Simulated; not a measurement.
Runs of the program on CrClO. It takes space group Pmmn (No. 59, orthorhombic). The conventional cell has a = 3.190 Å, b = 3.867 Å, c = 7.952 Å, α = 90.00°, β = 90.00°, γ = 90.00°. Around Cr (site symmetry mm2) lie 4 O at 1.98 to 2.03 Å. Cl (site symmetry mm2) is surrounded by 2 Cr at 2.32 Å. Around O (site symmetry mm2) lie 4 Cr at 1.98 to 2.03 Å. The cell is a database's computed one.

```csv
level,U,hubbard projectors,double counting,gap on the mesh (eV),pressure (GPa),moment (μB),largest force (eV/Å)
PBEsol+U,Cr d U = 1 eV,ortho-atomic (the default),fll (the default),0.92,-1.9,6.00,0.19
PBEsol+U,Cr d U = 5 eV,ortho-atomic (the default),fll (the default),1.80,(c),6.00,0.10
PBEsol+U,Cr d U = 4 eV,ortho-atomic (the default),fll (the default),1.65,0.5,6.00,0.05
PBEsol+U,Cr d U = 6 eV,ortho-atomic (the default),fll (the default),1.91,2.1,6.00,0.18
PBEsol+U,Cr d U = 2 eV,ortho-atomic (the default),fll (the default),1.21,-1.1,6.00,(d)
PBEsol+U,Cr d U = 8 eV,ortho-atomic (the default),fll (the default),(b),3.9,6.00,0.35
PBEsol,-,-,-,0.59,-2.6,6.00,0.25
PBEsol+U,Cr d U = 3 eV,ortho-atomic (the default),fll (the default),1.46,-0.3,6.00,(a)
```

Alike in all rows: task band structure; potentials or basis built-in PAW; spin collinear, ferromagnetic start; cell as given; k mesh 8 × 7 × 4; cutoff (eV) 420; smearing fermi-dirac 0.05 eV.

Question: Fill in the values left out.

Answer: (a) 0.07; (b) 2.04; (c) 1.3; (d) 0.12.

Caveats: this functional lacks dispersion, which binds the layers, so the pressure and a relaxed spacing across them are unreliable; only a ferromagnetic start was run, and an antiferromagnetic order may lie lower in energy; the PAW data sets come from PBE, with cores solved anew for the run's functional, which leaves a small shift of forces and pressure; the magnetic or orbital state may not be the lowest (some runs).

A k mesh can miss the band edges.

Wall time of the runs with 6 atoms in the input: PBEsol band structure, 66 s; PBEsol+U band structure (7 runs), 64 s to 3.5 min each. They ran on 2 threads of Intel Xeon Platinum 8259CL (Skylake/Cascade Lake). Launch command: `dft run input.yaml --threads 2 --pin off --max-ram 5632MiB --backend cpu --events-out ev --progress --plain --runs-dir out`. Each time covers all that its run computed. The hosts were shared, so the times are rough. The program was a development build.
